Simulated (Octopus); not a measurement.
# MoPt (P-6m2) in Octopus: reference runs

Reference runs on MoPt: the cell as given.

Everything below comes from runs of Octopus 16.4. Logs are shortened: lines on timing, memory, paths and dates and some standing lists are left out, and cuts for length are marked.

### 1 Starting point

The structure is hexagonal, space group P-6m2 (No. 187). The conventional cell has a = 2.821 Å, b = 2.821 Å, c = 4.527 Å, α = 90.00°, β = 90.00°, γ = 120.00°. Around Pt (site symmetry -6m2) lie 6 Mo at 2.79 Å and 6 Pt at 2.82 Å. Around Mo (site symmetry -6m2) lie 6 Pt at 2.79 Å and 6 Mo at 2.82 Å.

The cell comes from a database or a generator and needn't be the stable form of this composition.

### 2 Single point, PBEsol

Input file inp:

```
CalculationMode = gs
UnitsOutput = eV_Angstrom
PeriodicDimensions = 3
ExperimentalFeatures = yes
PseudopotentialSet = pseudodojo_pbesol
%LatticeParameters
 1*angstrom | 1*angstrom | 1*angstrom
%
%LatticeVectors
 2.8214747274 | 0 | 0
 -1.4107373637 | 2.44346879 | 0
 0 | 0 | 4.527088
%
%ReducedCoordinates
 "Pt" | 0.3333333333 | 0.6666666667 | 0.5
 "Mo" | 0.6666666667 | 0.3333333333 | 0
%
%Spacing
 0.12267281*angstrom | 0.12267281*angstrom | 0.12235373*angstrom
%
DerivativesOrder = 8
%KPointsGrid
 11 | 11 | 6
%
KPointsUseSymmetries = yes
XCFunctional = gga_x_pbe_sol + gga_c_pbe_sol
SmearingFunction = fermi_dirac
Smearing = 0.05*eV
ExtraStates = 10
Eigensolver = chebyshev_filter
ConvRelDens = 3e-7
MaximumIter = 120
%Output
 density | cube
 elf | cube
 potential | cube
%
```

Potentials or basis: pseudodojo_pbesol (PseudoDojo 0.4, PBEsol).

Launch:

```
$ OMP_NUM_THREADS=1 octopus > out.log
```

out.log:

```text
Running octopus

[... 13 lines left out ...]

Input: [AllElectronType = no]
Input: [PseudopotentialSet = pseudodojo_pbesol]
Reading Coordinates from ReducedCoordinates block

****************************** Species *******************************
  Species 'Pt'
    type             : pseudopotential
    file             : 'Pt.upf'
    file format      : UPF2
    valence charge   : 18.0
    atomic number    :  78
    form on file     : kleinman-bylander
    lmax             : 3
    llocal           : -1
    projectors per l : 2
    total projectors : 8
    application form : kleinman-bylander
    orbitals         : 10
    bound orbitals   : 10

  Species 'Mo'
    type             : pseudopotential
    file             : 'Mo.upf'
    file format      : UPF2
    valence charge   : 14.0
    atomic number    :  42
    form on file     : kleinman-bylander
    lmax             : 2
    llocal           : -1
    projectors per l : 2
    total projectors : 6
    application form : kleinman-bylander
    orbitals         : 10
    bound orbitals   : 10

**********************************************************************

***************************** Symmetries *****************************
Space group No.  187
International: P-6m2
Schoenflies: D3h^1
Info: The system has    12 symmorphic symmetries that can be used.
  Index                Rotation matrix                      Fractional translations
    1 :     1   0   0     0   1   0     0   0   1      0.000000    0.000000    0.000000
    2 :    -1  -1   0     1   0   0     0   0  -1      0.000000    0.000000    0.000000
    3 :     0   1   0    -1  -1   0     0   0   1      0.000000    0.000000    0.000000
    4 :     1   0   0     0   1   0     0   0  -1      0.000000    0.000000    0.000000
    5 :    -1  -1   0     1   0   0     0   0   1      0.000000    0.000000    0.000000
    6 :     0   1   0    -1  -1   0     0   0  -1      0.000000    0.000000    0.000000
    7 :     0  -1   0    -1   0   0     0   0  -1      0.000000    0.000000    0.000000
    8 :     1   1   0     0  -1   0     0   0   1      0.000000    0.000000    0.000000
    9 :    -1   0   0     1   1   0     0   0  -1      0.000000    0.000000    0.000000
   10 :     0  -1   0    -1   0   0     0   0   1      0.000000    0.000000    0.000000
   11 :     1   1   0     0  -1   0     0   0  -1      0.000000    0.000000    0.000000
   12 :    -1   0   0     1   1   0     0   0   1      0.000000    0.000000    0.000000
Info: The system also has     0 nonsymmorphic symmetries (not used for electrons).
**********************************************************************

Input: [CurvMethod = curv_affine]
Input: [DerivativesStencil = stencil_stargeneral]

****************************** Lattice *******************************
  Lattice Vectors [A]
    2.821475    0.000000    0.000000
   -1.410737    2.443469    0.000000
    0.000000    0.000000    4.527088
  Cell volume =            31.2106 [A^3]
  Reciprocal-Lattice Vectors [A^-1]
    2.226915    1.285710   -0.000000
    0.000000    2.571420    0.000000
    0.000000   -0.000000    1.387909
  Cell angles [degree]
    alpha =   90.000
    beta  =   90.000
    gamma =  120.000
**********************************************************************

Checking if the generated full k-point grid is symmetric

    64 k-points generated from parameters :
 ---------------------------------------------------
    n =   11   11    6

    s1  =  0.50  0.50  0.00

   index |      weight  |             coordinates              |
       1 |     0.001377 |    0.000000    0.000000    0.000000  |
[... 115 lines left out ...]
  Radii for localized parts:
    local part     =  1.2 A
    non-local part =  1.5 A
    orbitals       =  5.4 A

Info: Pseudopotential for Mo
  Radii for localized parts:
    local part     =  1.2 A
    non-local part =  1.2 A
    orbitals       =  6.3 A

Input: [RelativisticCorrection = non_relativistic]
[... 11 lines left out ...]
      Block       2 contains       4 states:       5 -       8
      Block       3 contains       4 states:       9 -      12
      Block       4 contains       4 states:      13 -      16
      Block       5 contains       4 states:      17 -      20
      Block       6 contains       4 states:      21 -      24
      Block       7 contains       2 states:      25 -      26
Info: Ground-state allocation done.
Info: Could not find 'restart/gs' directory for restart.
[... 18 lines left out ...]
** Warning:
**   Cannot do LCAO for all states because there are not enough atomic orbitals.
**   Required: 26. Available: 20. 6 orbitals will be randomized.

Info: Unnormalized total charge =     32.002178
Info: Renormalized total charge =     32.000000

** Warning:
**   Symmetrization discrepancy ratio (scalar) =  8.29170E-05

Info: Setting up Hamiltonian.
Info: Performing initial LCAO calculation with     20 orbitals.
Info: Getting Hamiltonian matrix elements.

Eigenvalues [eV]
 #st  Spin   Eigenvalue      Occupation
#k =       1, k = (  0.000000,  0.000000,  0.000000)
   1   --   -84.890373       2.000000
   2   --   -47.490201       2.000000
   3   --   -39.317434       2.000000
   4   --   -38.992854       2.000000
   5   --   -38.992842       2.000000
   6   --   -21.710144       2.000000
[... 12 lines left out ...]
  19   --    15.180887       2.000000
  20   --    22.029546       0.000000
#k =       2, k = (  0.090909,  0.000000,  0.000000)
   1   --   -84.870835       2.000000
   2   --   -47.441329       2.000000
   3   --   -39.302750       2.000000
   4   --   -38.979839       2.000000
   5   --   -38.886891       2.000000
   6   --   -21.692103       2.000000
[... 12 lines left out ...]
  19   --    15.595338       2.000000
  20   --    22.266387       0.000000
[... 62 further k-points ...]
Fermi energy =    20.335840 eV
Generating random wavefunctions for states       21 and above
Orthogonalizing wavefunctions.
Info: Ground-state restart information will be written to 'restart/gs'.
Info: SCF using complex wavefunctions.
Info: Starting SCF iteration.

** Warning:
**   Symmetrization discrepancy ratio (scalar) =  5.21600E-02

*********************** SCF CYCLE ITER #    1 ************************
 etot  = -5.34975643E+03 abs_ev   =  1.01E+02 rel_ev   =  2.08E-01
 ediff =        1.97E+02 abs_dens =  2.76E+00 rel_dens =  8.63E-02
Matrix vector products: 1600
Converged eigenvectors: 0

#  State  KPoint  Eigenvalue [eV]  Occupation    Error
      1       1      -84.891841    2.000000   ( 6.4E-08)
      1       3      -84.891840    2.000000   ( 2.8E-07)
      1       8      -84.891837    2.000000   ( 3.3E-07)
      1      19      -84.891836    2.000000   ( 4.0E-07)
      1       2      -84.890395    2.000000   ( 3.8E-07)
      1       5      -84.890393    2.000000   ( 3.2E-07)
      1      11      -84.890390    2.000000   ( 4.5E-07)
      1      22      -84.890389    2.000000   ( 7.4E-07)
[... 23 lines left out ...]
     26       9       33.364080    0.000000   ( 1.6E-01)
     26       2       33.470189    0.000000   ( 1.5E-01)
     26      45       33.592392    0.000000   ( 1.4E-01)
     26      14       33.631155    0.000000   ( 1.4E-01)
     26       8       33.747341    0.000000   ( 1.8E-01)
     26      47       33.934781    0.000000   ( 1.8E-01)
     26      30       34.343977    0.000000   ( 1.5E-01)
     26       6       36.895313    0.000000   ( 2.1E-01)

Density of states:

--------------------------%-------------------------------------------
--------------------------%---------%---------------------------------
--------------------------%---------%-----------------%---------------
--------------------------%---------%----------------%%---------------
--------------------------%---------%---------------%%%---------------
--------------------------%---------%---------------%%%%%-------------
--------------------------%---------%---------------%%%%%%-----%%-----
%--------------------%----%---------%---------------%%%%%%-----%%-----
%--------------------%----%---------%---------------%%%%%%%%%%%%%%%---
%--------------------%----%--------%%--------------%%%%%%%%%%%%%%%%%--
                                                       ^

Fermi energy =    12.866305 eV

**********************************************************************

*********************** SCF CYCLE ITER #    2 ************************
 etot  = -5.49764330E+03 abs_ev   =  3.58E+01 rel_ev   =  6.89E-02
 ediff =        5.43E+00 abs_dens =  2.51E+00 rel_dens =  7.86E-02
Matrix vector products: 1600
Converged eigenvectors: 0
[... 151 lines left out ...]
*********************** SCF CYCLE ITER #   15 ************************
 etot  = -5.46526122E+03 abs_ev   =  2.68E-05 rel_ev   =  5.09E-08
 ediff =        1.59E-07 abs_dens =  1.67E-06 rel_dens =  5.21E-08
Matrix vector products: 1600
Converged eigenvectors: 0

#  State  KPoint  Eigenvalue [eV]  Occupation    Error
      1       1      -87.246971    2.000000   ( 1.2E-07)
      1       3      -87.246969    2.000000   ( 1.2E-07)
      1       8      -87.246967    2.000000   ( 1.2E-07)
      1      19      -87.246966    2.000000   ( 1.2E-07)
      1       2      -87.245636    2.000000   ( 1.2E-07)
      1       5      -87.245635    2.000000   ( 1.2E-07)
      1      11      -87.245633    2.000000   ( 1.2E-07)
      1      22      -87.245632    2.000000   ( 1.2E-07)
[... 23 lines left out ...]
     26       3       30.811469    0.000000   ( 7.7E-02)
     26       2       30.854616    0.000000   ( 5.4E-02)
     26      22       31.011076    0.000000   ( 6.6E-02)
     26      17       31.064332    0.000000   ( 9.1E-03)
     26      19       31.385093    0.000000   ( 8.8E-02)
     25       1       32.109415    0.000000   ( 2.1E-02)
     26      12       32.137976    0.000000   ( 6.9E-02)
     26       1       32.654632    0.000000   ( 3.5E-02)

Density of states:

-------------------------------------%--------------------------------
-------------------------------------%--------------------------------
--------------------------%----------%----------------%---------------
--------------------------%----------%----------------%%%-------------
--------------------------%----------%----------------%%%-%-----------
--------------------------%----------%----------------%%%%%-----------
--------------------------%----------%----------------%%%%%------%%---
%---------------------%---%----------%----------------%%%%%%-----%%%--
%---------------------%---%%---------%---------------%%%%%%%%-%%%%%%--
%---------------------%---%%---------%---------------%%%%%%%%%%%%%%%%-
                                                         ^

Fermi energy =    11.884950 eV

**********************************************************************

Info: SCF converged in   15 iterations

** Warning:
**   Some of the states are not fully converged!

Info: Number of matrix-vector products:      24000
Info: Writing output to static/

Info: Finished writing information to 'restart/gs'.

Octopus emitted 20 warnings.
```

Wall time 9.4 min (1 thread of Arm Neoverse V2, shared host); peak memory 1.7 GiB.

What came out:

```yaml
Free_energy: -5465.2723 eV
Band_gap_on_the_k_mesh: none (metal or under the smearing width)
```

The run has no spin-orbit coupling, so splittings on Pt are missing.
